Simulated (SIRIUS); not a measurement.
# MoSe2 in SIRIUS: settings compared

Aim: see how the results for MoSe2 move with the level of theory and the settings. Levels: LDA, PBEsol. Tasks: band structure, equation of state.

Program: SIRIUS 7.12.0. These are calculated values, not measurements. Logs are shortened: lines on timing, memory, paths and dates and some standing lists are left out, and cuts for length are marked. The log counts tension as positive stress, the text compression.

### 1 The structure

The cell holds a slab with vacuum, 6 atoms: a = 3.321 Å, b = 3.321 Å, c = 22.894 Å, α = 90.00°, β = 90.00°, γ = 120.00°.

### 2 Band structure, LDA

The input, sirius.json:

```json
{
  "control": {
    "processing_unit": "cpu",
    "std_evp_solver_name": "lapack",
    "gen_evp_solver_name": "lapack",
    "verbosity": 2,
    "print_forces": true,
    "ortho_rf": true,
    "use_second_variation": true,
    "rmt_max": 3.0,
    "num_bands_to_print": 24,
    "save_wf": true
  },
  "parameters": {
    "electronic_structure_method": "full_potential_lapwlo",
    "xc_functionals": ["XC_LDA_X", "XC_LDA_C_PW"],
    "core_relativity": "dirac",
    "valence_relativity": "iora",
    "num_fv_states": 73,
    "smearing": "fermi_dirac",
    "smearing_width": 0.0018374661,
    "pw_cutoff": 20,
    "gk_cutoff": 3.68,
    "lmax_apw": 10,
    "lmax_rho": 8,
    "lmax_pot": 8,
    "num_mag_dims": 0,
    "auto_rmt": 0,
    "ngridk": [9, 9, 2],
    "shiftk": [0, 0, 0],
    "num_dft_iter": 80,
    "energy_tol": 1e-07,
    "density_tol": 1e-05,
    "use_symmetry": true
  },
  "settings": {"tol_ne": 1e-10},
  "iterative_solver": {"type": "exact"},
  "mixer": {"type": "anderson", "beta": 0.5, "max_history": 8},
  "unit_cell": {
    "lattice_vectors": [[6.2758994153, 0.0, 0.0], [-3.1379497077, 5.4350883253, 0.0], [0.0, 0.0, 43.2630250289]],
    "atom_types": ["Mo", "Se"],
    "atom_files": {"Mo": "Mo.json", "Se": "Se.json"},
    "atoms": {
      "Mo": [[0.3333333333, 0.6666666667, 0.85196345], [0.6666666667, 0.3333333333, 0.14803655]],
      "Se": [
        [0.6666666667, 0.3333333333, 0.77976206],
        [0.3333333333, 0.6666666667, 0.07576083],
        [0.6666666667, 0.3333333333, 0.92423917],
        [0.3333333333, 0.6666666667, 0.22023794]
      ]
    }
  }
}
```

The input, Mo.json:

```json
{
  "name": "molybdenum",
  "symbol": "Mo",
  "number": 42,
  "mass": 95.96,
  "rmin": 1e-06,
  "rmt": 2.42,
  "nrmt": 800,
  "rinf": 17.03,
  "core": "1s2s2p3s3p3d",
  "valence": [
    {"basis": [{"enu": -0.14, "dme": 0, "n": 0, "auto": 0}, {"enu": -0.14, "dme": 1, "n": 0, "auto": 0}]},
    {"l": 0, "n": 1, "basis": [{"enu": -0.04, "dme": 0, "n": 0, "auto": 0}]},
    {"l": 1, "n": 2, "basis": [{"enu": -0.04, "dme": 0, "n": 0, "auto": 0}]},
    {"l": 2, "n": 3, "basis": [{"enu": -0.04, "dme": 0, "n": 0, "auto": 0}]},
    {"l": 3, "n": 4, "basis": [{"enu": -0.04, "dme": 0, "n": 0, "auto": 0}]}
  ],
  "lo": [
    {"l": 0, "basis": [{"enu": -0.04, "dme": 0, "n": 0, "auto": 0}, {"enu": -0.04, "dme": 1, "n": 0, "auto": 0}]},
    {
      "l": 0,
      "basis": [{"enu": -2.2559, "dme": 0, "n": 4, "auto": 1}, {"enu": -2.2559, "dme": 1, "n": 4, "auto": 1}]
    },
    {
      "l": 0,
      "basis": [{"enu": -2.2559, "dme": 1, "n": 4, "auto": 1}, {"enu": -0.04, "dme": 0, "n": 0, "auto": 0}]
    },
    {
      "l": 0,
      "basis": [{"enu": -0.04, "dme": 0, "n": 0, "auto": 0}, {"enu": 2.6921, "dme": 0, "n": 0, "auto": 0}]
    },
    {"l": 1, "basis": [{"enu": -0.04, "dme": 0, "n": 0, "auto": 0}, {"enu": -0.04, "dme": 1, "n": 0, "auto": 0}]},
    {
      "l": 1,
      "basis": [{"enu": -1.3113, "dme": 0, "n": 4, "auto": 1}, {"enu": -1.3113, "dme": 1, "n": 4, "auto": 1}]
[... 4 lines left out ...]
    },
    {
      "l": 1,
      "basis": [{"enu": -0.04, "dme": 0, "n": 0, "auto": 0}, {"enu": 3.1019, "dme": 0, "n": 0, "auto": 0}]
    },
    {"l": 2, "basis": [{"enu": -0.04, "dme": 0, "n": 0, "auto": 0}, {"enu": -0.04, "dme": 1, "n": 0, "auto": 0}]},
    {"l": 2, "basis": [{"enu": -0.04, "dme": 1, "n": 0, "auto": 0}, {"enu": -0.04, "dme": 2, "n": 0, "auto": 0}]},
    {
      "l": 2,
      "basis": [{"enu": -0.04, "dme": 0, "n": 0, "auto": 0}, {"enu": 2.6238, "dme": 0, "n": 0, "auto": 0}]
    },
    {"l": 3, "basis": [{"enu": -0.04, "dme": 0, "n": 0, "auto": 0}, {"enu": -0.04, "dme": 1, "n": 0, "auto": 0}]},
    {
      "l": 3,
      "basis": [{"enu": -0.04, "dme": 0, "n": 0, "auto": 0}, {"enu": 2.9311, "dme": 0, "n": 0, "auto": 0}]
    }
  ],
  "free_atom": [... radial grid and density of the free atom, the start of the SCF ...]
}
```

The input, Se.json:

```json
{
  "name": "selenium",
  "symbol": "Se",
  "number": 34,
  "mass": 78.96,
  "rmin": 1e-06,
  "rmt": 2.28,
  "nrmt": 800,
  "rinf": 13.6,
  "core": "1s2s2p3s",
  "valence": [
    {"basis": [{"enu": -0.14, "dme": 0, "n": 0, "auto": 0}, {"enu": -0.14, "dme": 1, "n": 0, "auto": 0}]},
    {"l": 0, "n": 1, "basis": [{"enu": -0.1883, "dme": 0, "n": 0, "auto": 0}]},
    {"l": 1, "n": 2, "basis": [{"enu": -0.04, "dme": 0, "n": 0, "auto": 0}]},
    {"l": 2, "n": 3, "basis": [{"enu": -0.04, "dme": 0, "n": 0, "auto": 0}]},
    {"l": 3, "n": 4, "basis": [{"enu": -0.04, "dme": 0, "n": 0, "auto": 0}]}
  ],
  "lo": [
    {
      "l": 0,
      "basis": [{"enu": -0.1883, "dme": 0, "n": 0, "auto": 0}, {"enu": -0.1883, "dme": 1, "n": 0, "auto": 0}]
    },
    {
      "l": 0,
      "basis": [{"enu": -0.1883, "dme": 1, "n": 0, "auto": 0}, {"enu": -0.1883, "dme": 2, "n": 0, "auto": 0}]
    },
    {
      "l": 0,
      "basis": [{"enu": -0.1883, "dme": 0, "n": 0, "auto": 0}, {"enu": 2.1201, "dme": 0, "n": 0, "auto": 0}]
    },
    {"l": 1, "basis": [{"enu": -0.04, "dme": 0, "n": 0, "auto": 0}, {"enu": -0.04, "dme": 1, "n": 0, "auto": 0}]},
    {
      "l": 1,
      "basis": [{"enu": -5.4006, "dme": 0, "n": 3, "auto": 1}, {"enu": -5.4006, "dme": 1, "n": 3, "auto": 1}]
    },
[... 10 lines left out ...]
      "l": 2,
      "basis": [{"enu": -1.7595, "dme": 0, "n": 3, "auto": 1}, {"enu": -1.7595, "dme": 1, "n": 3, "auto": 1}]
    },
    {
      "l": 2,
      "basis": [{"enu": -1.7595, "dme": 1, "n": 3, "auto": 1}, {"enu": -0.04, "dme": 0, "n": 0, "auto": 0}]
    },
    {
      "l": 2,
      "basis": [{"enu": -0.04, "dme": 0, "n": 0, "auto": 0}, {"enu": 3.9612, "dme": 0, "n": 0, "auto": 0}]
    },
    {"l": 3, "basis": [{"enu": -0.04, "dme": 0, "n": 0, "auto": 0}, {"enu": -0.04, "dme": 1, "n": 0, "auto": 0}]},
    {
      "l": 3,
      "basis": [{"enu": -0.04, "dme": 0, "n": 0, "auto": 0}, {"enu": 3.3072, "dme": 0, "n": 0, "auto": 0}]
    }
  ],
  "free_atom": [... radial grid and density of the free atom, the start of the SCF ...]
}
```

The input, sirius_start.json:

```json
{
  "control": {
    "processing_unit": "cpu",
    "std_evp_solver_name": "lapack",
    "gen_evp_solver_name": "lapack",
    "verbosity": 1,
    "print_forces": false,
    "ortho_rf": true,
    "use_second_variation": true,
    "rmt_max": 3.0,
    "num_bands_to_print": 24,
    "save_wf": false
  },
  "parameters": {
    "electronic_structure_method": "full_potential_lapwlo",
    "xc_functionals": ["XC_LDA_X", "XC_LDA_C_PW"],
    "core_relativity": "dirac",
    "valence_relativity": "iora",
    "num_fv_states": 73,
    "smearing": "fermi_dirac",
    "smearing_width": 0.0055123983,
    "pw_cutoff": 20,
    "gk_cutoff": 2.95,
    "lmax_apw": 10,
    "lmax_rho": 8,
    "lmax_pot": 8,
    "num_mag_dims": 0,
    "auto_rmt": 0,
    "ngridk": [4, 4, 1],
    "shiftk": [0, 0, 0],
    "num_dft_iter": 30,
    "energy_tol": 0.01,
    "density_tol": 0.05,
    "use_symmetry": true
  },
  "settings": {"tol_ne": 1e-10},
  "iterative_solver": {"type": "exact"},
  "mixer": {"type": "anderson", "beta": 0.5, "max_history": 8},
  "unit_cell": {
    "lattice_vectors": [[6.2758994153, 0.0, 0.0], [-3.1379497077, 5.4350883253, 0.0], [0.0, 0.0, 43.2630250289]],
    "atom_types": ["Mo", "Se"],
    "atom_files": {"Mo": "Mo.json", "Se": "Se.json"},
    "atoms": {
      "Mo": [[0.3333333333, 0.6666666667, 0.85196345], [0.6666666667, 0.3333333333, 0.14803655]],
      "Se": [
        [0.6666666667, 0.3333333333, 0.77976206],
        [0.3333333333, 0.6666666667, 0.07576083],
        [0.6666666667, 0.3333333333, 0.92423917],
        [0.3333333333, 0.6666666667, 0.22023794]
      ]
    }
  }
}
```

The input, sirius_bands.json:

```json
{
  "control": {
    "processing_unit": "cpu",
    "std_evp_solver_name": "lapack",
    "gen_evp_solver_name": "lapack",
    "verbosity": 2,
    "print_forces": true,
    "ortho_rf": true,
    "use_second_variation": true,
    "rmt_max": 3.0,
    "num_bands_to_print": 24,
    "save_wf": true
  },
  "parameters": {
    "electronic_structure_method": "full_potential_lapwlo",
    "xc_functionals": ["XC_LDA_X", "XC_LDA_C_PW"],
    "core_relativity": "dirac",
    "valence_relativity": "iora",
    "num_fv_states": 73,
    "smearing": "fermi_dirac",
    "smearing_width": 0.0018374661,
    "pw_cutoff": 20,
    "gk_cutoff": 3.68,
    "lmax_apw": 10,
    "lmax_rho": 8,
    "lmax_pot": 8,
    "num_mag_dims": 0,
    "auto_rmt": 0,
    "ngridk": [9, 9, 2],
    "shiftk": [0, 0, 0],
    "num_dft_iter": 80,
    "energy_tol": 1e-07,
    "density_tol": 1e-05,
    "use_symmetry": true
  },
  "settings": {"tol_ne": 1e-10},
  "iterative_solver": {"type": "exact"},
  "mixer": {"type": "anderson", "beta": 0.5, "max_history": 8},
  "unit_cell": {
    "lattice_vectors": [[6.2758994153, 0.0, 0.0], [-3.1379497077, 5.4350883253, 0.0], [0.0, 0.0, 43.2630250289]],
    "atom_types": ["Mo", "Se"],
    "atom_files": {"Mo": "Mo.json", "Se": "Se.json"},
    "atoms": {
      "Mo": [[0.3333333333, 0.6666666667, 0.85196345], [0.6666666667, 0.3333333333, 0.14803655]],
      "Se": [
        [0.6666666667, 0.3333333333, 0.77976206],
        [0.3333333333, 0.6666666667, 0.07576083],
        [0.6666666667, 0.3333333333, 0.92423917],
        [0.3333333333, 0.6666666667, 0.22023794]
      ]
    }
  },
  "kpoints_rel": {
    "G": [0.0, 0.0, 0.0],
    "A": [0.0, 0.0, 0.5],
    "H": [0.3333333333, 0.3333333333, 0.5],
    "K": [0.3333333333, 0.3333333333, 0.0],
    "L": [0.5, 0.0, 0.5],
    "M": [0.5, 0.0, 0.0]
  },
  "kpoints_path": ["G", "M", "K", "G", "A", "L", "H", "A"]
}
```

Potentials or basis: all-electron FP-LAPW, apw+lo standard.

The run is started by

```bash
OMP_NUM_THREADS=1 sirius.scf --input=sirius_start.json --output=start.json
OMP_NUM_THREADS=1 sirius.scf --input=sirius.json --output=output.json --task=1
OMP_NUM_THREADS=1 sirius.scf --input=sirius_bands.json --output=bands_out.json --task=2
```

Standard output:

```text
[info] SIRIUS version : 7.12.0
[info] number of MPI ranks           : 1
[info] MPI grid                      : 1 1
[info] maximum number of OMP threads : 1
[fft] FFT context for density and potential
[fft] =====================================
[fft]   plane wave cutoff                     : 20
[fft]   grid size                             : 45 45 288   total : 583200
[fft]   grid limits                           : -22 22   -22 22   -143 144
[fft]   number of G-vectors within the cutoff : 198875
[fft]   number of G-shells                    : 9867
[fft] FFT context for coarse grid
[fft] =====================================
[fft]   plane wave cutoff                     : 7.36
[fft]   grid size                             : 18 18 108   total : 34992
[fft]   grid limits                           : -8 9   -8 9   -53 54
[fft]   number of G-vectors within the cutoff : 10007
[fft]   number of G-shells                    : 648
[unit cell] lattice vectors
[unit cell]   a1 :       6.2758994153      0.0000000000      0.0000000000
[unit cell]   a2 :      -3.1379497077      5.4350883253      0.0000000000
[unit cell]   a3 :       0.0000000000      0.0000000000     43.2630250289
[unit cell] reciprocal lattice vectors
[unit cell]   b1 :       1.0011609319      0.5780205335     -0.0000000000
[unit cell]   b2 :       0.0000000000      1.1560410671      0.0000000000
[unit cell]   b3 :       0.0000000000     -0.0000000000      0.1452322232
[unit cell] unit cell volume :      1475.70471017 [a.u.^3]
[unit cell] 1/sqrt(omega)    :         0.02603156
[unit cell] MT volume        :       317.31922167 (21.50%)
[unit cell] IT volume        :      1158.38548850 (78.50%)
[unit cell] number of atom types : 2
[unit cell] type id : 0 symbol : Mo mt_radius :   2.420000 num_atoms : 2
[unit cell] type id : 1 symbol : Se mt_radius :   2.280000 num_atoms : 4
[unit cell] total number of atoms : 6
[unit cell] number of symmetry classes : 3
[unit cell] atom id  type id  class id             position                      vector_field
[... 508 lines left out ...]
[find]    2   32.204503    7.043375e-06
[find]    3   32.200489    7.040943e-06
[find]    4   32.200489    7.040943e-06
[find]    5   32.204503    7.043375e-06
[find] total core leakage    : 3.07631403e-05
[find] interstitial charge   : 11.232217
[find] total charge          : 219.999964
[find] Energy
[find] --------------------------------------------------------------------------------
[find] valence_eval_sum               :    -224.60395327
[find] core_eval_sum                  :  -10248.99453150
[find] kinetic energy                 :   18318.92214409
[find] enuc                           :  -21526.65256548
[find] <rho|V^{XC}>                   :    -766.88149094
[find] <rho|E^{XC}>                   :    -578.74390685
[find] <mag|B^{XC}>                   :       0.00000000
[find] <rho|V^{H}>                    :  -28025.63913792
[find] smearing (-TS)                 :      -0.00000001
[find] SCF correction                 :       0.00007531
[find] Total energy                   :  -17799.29382189 (Ha),  -35598.58764379 (Ry)
[find] Free energy (E-TS)             :  -17799.29382190 (Ha),  -35598.58764381 (Ry)
[find] band gap (eV)                  :       1.26509779
[find] Efermi                         :       0.07337776
[ground_state]
[ground_state] ==== total Forces in Ha/bohr =====
[ground_state] atom:    0, force:      -0.0000000     -0.0000000      0.0001331
[ground_state] atom:    1, force:       0.0000000      0.0000000     -0.0001331
[ground_state] atom:    2, force:       0.0000000      0.0000000      0.0080647
[ground_state] atom:    3, force:      -0.0000000     -0.0000000      0.0062819
[ground_state] atom:    4, force:       0.0000000      0.0000000     -0.0062819
[ground_state] atom:    5, force:       0.0000000     -0.0000000     -0.0080647
[ground_state] ==== contribution from density =====
[ground_state] atom:    0, force:       0.0000000      0.0000000     -0.0036262
[ground_state] atom:    1, force:      -0.0000000     -0.0000000      0.0036262
[ground_state] atom:    2, force:       0.0000000      0.0000000      0.2104168
[ground_state] atom:    3, force:       0.0000000      0.0000000      0.2040401
[ground_state] atom:    4, force:      -0.0000000      0.0000000     -0.2040401
[ground_state] atom:    5, force:      -0.0000000      0.0000000     -0.2104168
[ground_state] ==== contribution from Hartree potential =====
[ground_state] atom:    0, force:       0.0000000     -0.0000000      0.0044530
[ground_state] atom:    1, force:      -0.0000000      0.0000000     -0.0044530
[ground_state] atom:    2, force:       0.0000000      0.0000000     -0.5011031
[ground_state] atom:    3, force:      -0.0000000     -0.0000000     -0.4949412
[ground_state] atom:    4, force:       0.0000000      0.0000000      0.4949412
[ground_state] atom:    5, force:      -0.0000000     -0.0000000      0.5011031
[ground_state] ==== contribution from IBS =====
[ground_state] atom:    0, force:      -0.0000000     -0.0000000     -0.0006937
[ground_state] atom:    1, force:       0.0000000      0.0000000      0.0006937
[ground_state] atom:    2, force:       0.0000000      0.0000000      0.2987510
[ground_state] atom:    3, force:       0.0000000     -0.0000000      0.2971830
[ground_state] atom:    4, force:       0.0000000      0.0000000     -0.2971830
[ground_state] atom:    5, force:       0.0000000     -0.0000000     -0.2987510
```

Wall time 32 min (1 thread of Arm Neoverse V2, shared host); peak memory 1.6 GiB.

What came out:

* Free energy: -484343.4591 eV
* Largest force: 0.415 eV/Å
* Band gap on the k mesh: 1.27 eV, indirect (least direct gap 1.40 eV)
* Band gap along the path: 1.27 eV, indirect (least direct gap 1.40 eV)
* All electrons inside the program's atomic spheres: Mo 39.98; Se 32.20 (radii Mo 2.42, Se 2.28 bohr)

Forces in eV/Å, atoms in the order of the input:
```
Mo   0.000  0.000  0.007
Mo   0.000  0.000 -0.007
Se   0.000  0.000  0.415
Se   0.000  0.000  0.323
Se   0.000  0.000 -0.323
Se   0.000  0.000 -0.415
```

Levels at the corners of the path, in eV from the valence-band top:
| point | band 55 | band 56 | band 57 | band 58 | band 59 | band 60 | band 61 | band 62 |
| --- | --- | --- | --- | --- | --- | --- | --- | --- |
| Γ | -1.34 | -1.34 | -0.49 | 0.00 | 2.67 | 2.67 | 2.69 | 2.69 |
| M | -0.88 | -0.84 | -0.82 | -0.82 | 1.70 | 1.71 | 2.08 | 2.19 |
| K | -2.19 | -2.19 | -0.20 | -0.14 | 1.27 | 1.27 | 2.27 | 2.64 |
| Γ | -1.34 | -1.34 | -0.49 | 0.00 | 2.67 | 2.67 | 2.69 | 2.69 |
| A | -1.34 | -1.34 | -0.49 | 0.00 | 2.67 | 2.67 | 2.69 | 2.69 |
| L | -0.88 | -0.84 | -0.82 | -0.82 | 1.70 | 1.71 | 2.08 | 2.19 |
| H | -2.19 | -2.19 | -0.20 | -0.14 | 1.27 | 1.27 | 2.27 | 2.64 |
| A | -1.34 | -1.34 | -0.49 | 0.00 | 2.67 | 2.67 | 2.69 | 2.69 |

[end of part 1 of 4]
